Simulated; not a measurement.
A 4-atom cell of InP (P6_3mc) from a materials database at its r2SCAN geometry. One PBEsol run serves as the base. The settings are then varied one at a time, some on purpose to values that make no sense. Doubtful ones may also carry a cap on iterations. All numbers are computed, and spin polarisation is off unless an edit sets a moment.

Base input:
```yaml
crystal:
  lattice:
    - [4.1703661302, 0.0, 0.0]
    - [-2.0851830651, 3.6116430119, 0.0]
    - [0.0, 0.0, 6.844726177]
  atoms:
    - { symbol: In, position: [0.6666666667, 0.3333333333, 0.5002426638] }
    - { symbol: In, position: [0.3333333333, 0.6666666667, 0.0002426638] }
    - { symbol: P, position: [0.6666666667, 0.3333333333, 0.8747583362] }
    - { symbol: P, position: [0.3333333333, 0.6666666667, 0.3747583362] }
kpoints:
  mp_grid: { grid: [6, 6, 4] }
hamiltonian:
  xc: pbesol
scf:
  occupations: { method: fixed }
  n_extra_bands: 5
output:
  forces: true
  stress: true
  eigenvalues: true
```

Base results:
```
Basis set: ecut = 420 eV, 1985 PW (Γ)
Symmetry: 12 space group operations
Space group: P63mc (ITA 186)
k-points: 21 of 144 (time reversal used)
SCF converged after 7 iterations
Free energy (F): -12531.696399 eV
Fermi energy:    6.643841 eV
--- Forces (eV/Å), atoms counted from 1 ---
  atom   1  In      0.00000      0.00000    -0.00524
  atom   2  In      0.00000      0.00000    -0.00524
  atom   3  P       0.00000      0.00000      0.00524
  atom   4  P       0.00000      0.00000      0.00524
--- Stress (GPa, compression-positive) ---
       -0.978932       0.000000       0.000000
        0.000000      -0.978932       0.000000
        0.000000       0.000000      -1.045068
  P = ⅓ Tr σ = -1.0010 GPa (-10.010 kbar)
```
The gap over this mesh is 0.548 eV.

Command: `dft run input.yaml --threads 4 --pin off --max-ram 4608MiB --backend cpu --events-out ev --progress --plain --runs-dir out`. Wall time 2.6 s on 4 threads of Arm Neoverse N1, with other jobs on the host; peak host memory 0.36 GiB.

Question: These lines are set or replaced. What follows?
```yaml
basis:
  ecutwfc: 750
```

Answer: 4783 plane waves in place of 1985. The free energy moves by -1.1 meV an atom, the mean stress by -0.01 GPa and the gap on the mesh by 0.000 eV (to 0.548). The base cutoff was converged to that degree.
```
Basis set: ecut = 750 eV, 4783 PW (Γ)
SCF converged after 7 iterations
Free energy (F): -12531.700959 eV
Fermi energy:    6.643541 eV
--- Forces (eV/Å), atoms counted from 1 ---
  atom   1  In      0.00000      0.00000    -0.00527
  atom   2  In      0.00000      0.00000    -0.00527
  atom   3  P       0.00000      0.00000      0.00527
  atom   4  P       0.00000      0.00000      0.00527
--- Stress (GPa, compression-positive) ---
       -0.986890       0.000000       0.000000
        0.000000      -0.986890       0.000000
        0.000000       0.000000      -1.053029
  P = ⅓ Tr σ = -1.0089 GPa (-10.089 kbar)
--- Band table (eV; the first three rows and the last of 21) ---
  k-point 0: bands = […, 0.9175, 5.6282, 5.6282, 6.5344, 6.6435, 6.6435, 7.1912, 7.7366, 10.5163, 10.5163, …]
  k-point 1: bands = […, 1.5972, 4.9767, 5.7538, 5.7538, 6.4652, 6.4652, 7.8968, 8.3061, 10.6690, 10.6736, …]
  k-point 2: bands = […, 3.1370, 3.1370, 6.0841, 6.0841, 6.0841, 6.0841, 8.3091, 8.3091, 11.1104, 11.1104, …]
  k-point 20: bands = […, 0.9799, 0.9799, 3.4269, 3.4269, 5.2040, 5.2040, 9.0663, 9.0664, 11.1945, 11.1946, …]
```

Question: Predict the outcome of this edit.
```yaml
basis:
  xc_grid: 3
```

Answer: Energy, stress and gap stay within 1 meV an atom, 0.1 GPa and 0.005 eV of the base. The result hardly depends on this setting here.

Question: Predict the outcome of this edit.
```yaml
scf:
  n_extra_bands: 24
```

Answer: Energy, stress and gap stay within 1 meV an atom, 0.1 GPa and 0.005 eV of the base. Empty bands don't enter the energy of an insulator with fixed occupations.

One of the further runs printed
```
SCF converged after 7 iterations
Free energy (F): -12531.677504 eV
Fermi energy:    6.644406 eV
--- Forces (eV/Å), atoms counted from 1 ---
  atom   1  In      0.00000      0.00000    -0.00528
  atom   2  In      0.00000      0.00000    -0.00528
  atom   3  P       0.00000      0.00000      0.00528
  atom   4  P       0.00000      0.00000      0.00528
--- Stress (GPa, compression-positive) ---
       -0.946079       0.000000       0.000000
        0.000000      -0.946079       0.000000
        0.000000       0.000000      -1.011506
  P = ⅓ Tr σ = -0.9679 GPa (-9.679 kbar)
--- Band table (eV; the first three rows and the last of 21) ---
  k-point 0: bands = […, 0.9178, 5.6289, 5.6289, 6.5353, 6.6444, 6.6444, 7.1970, 7.7389, 10.5174, 10.5174, …]
  k-point 1: bands = […, 1.5976, 4.9781, 5.7544, 5.7544, 6.4659, 6.4659, 7.8991, 8.3097, 10.6708, 10.6746, …]
  k-point 2: bands = […, 3.1381, 3.1381, 6.0849, 6.0849, 6.0849, 6.0849, 8.3119, 8.3119, 11.1117, 11.1117, …]
  k-point 20: bands = […, 0.9802, 0.9802, 3.4274, 3.4274, 5.2046, 5.2046, 9.0683, 9.0683, 11.1960, 11.1960, …]
```

Question: Which setting had been changed?
A. scf.occupations: cold 0.05
B. scf.occupations: cold 0.2
C. basis.ecutwfc: 350
D. scf.convergence.dr2_threshold: 1.0

Answer: C. 1521 plane waves in place of 1985. The free energy moves by +4.7 meV an atom, the mean stress by +0.03 GPa and the gap on the mesh by +0.005 eV (to 0.553). The basis is too small: these are errors of the cutoff.

Question: The input is altered as follows. How does the run end?
```yaml
scf:
  mixing: { ndim: 1 }
  max_iter: 59
```

Answer: It converges in 20 iterations against the base's 7. This key steers the way to the solution, not the solution: the results stay as they were.

Question: The input is altered as follows. How does the run end?
```yaml
scf:
  eigensolver: { kind: dense }
```

Answer: The run had no result when its short time limit came, after 1 iteration (the base needs 7).
```
SCF iter   1: HF=-12531.711880 eV  Δρ=5.45e-3  dr2=4.92e-2
```

Question: The input is altered as follows. How does the run end?
```yaml
hamiltonian:
  dispersion: d3bj
```

Answer: The free energy moves by -291 meV an atom, the mean stress by -1.83 GPa and the gap on the mesh by 0.000 eV (to 0.548). A pairwise correction adds to energy, forces and stress and leaves the bands alone.
Lines that differ from the base's log, and the results:
```
SCF converged after 7 iterations
Free energy (F): -12532.860784 eV
Fermi energy:    6.643841 eV
--- Forces (eV/Å), atoms counted from 1 ---
  atom   1  In      0.00000      0.00000    -0.00636
  atom   2  In      0.00000      0.00000    -0.00636
  atom   3  P       0.00000      0.00000      0.00636
  atom   4  P       0.00000      0.00000      0.00636
--- Stress (GPa, compression-positive) ---
       -2.814505       0.000000       0.000000
        0.000000      -2.814505       0.000000
        0.000000       0.000000      -2.874426
  P = ⅓ Tr σ = -2.8345 GPa (-28.345 kbar)
--- Band table (eV; the first three rows and the last of 21) ---
  k-point 0: bands = […, 0.9175, 5.6284, 5.6284, 6.5347, 6.6438, 6.6438, 7.1916, 7.7368, 10.5164, 10.5164, …]
  k-point 1: bands = […, 1.5972, 4.9769, 5.7540, 5.7540, 6.4654, 6.4654, 7.8970, 8.3064, 10.6693, 10.6737, …]
  k-point 2: bands = […, 3.1372, 3.1372, 6.0843, 6.0843, 6.0843, 6.0843, 8.3094, 8.3094, 11.1106, 11.1106, …]
  k-point 20: bands = […, 0.9799, 0.9799, 3.4270, 3.4270, 5.2042, 5.2042, 9.0665, 9.0665, 11.1949, 11.1949, …]
```

Spin-orbit coupling is left out, which matters wherever the heavy atoms make up the band edges.
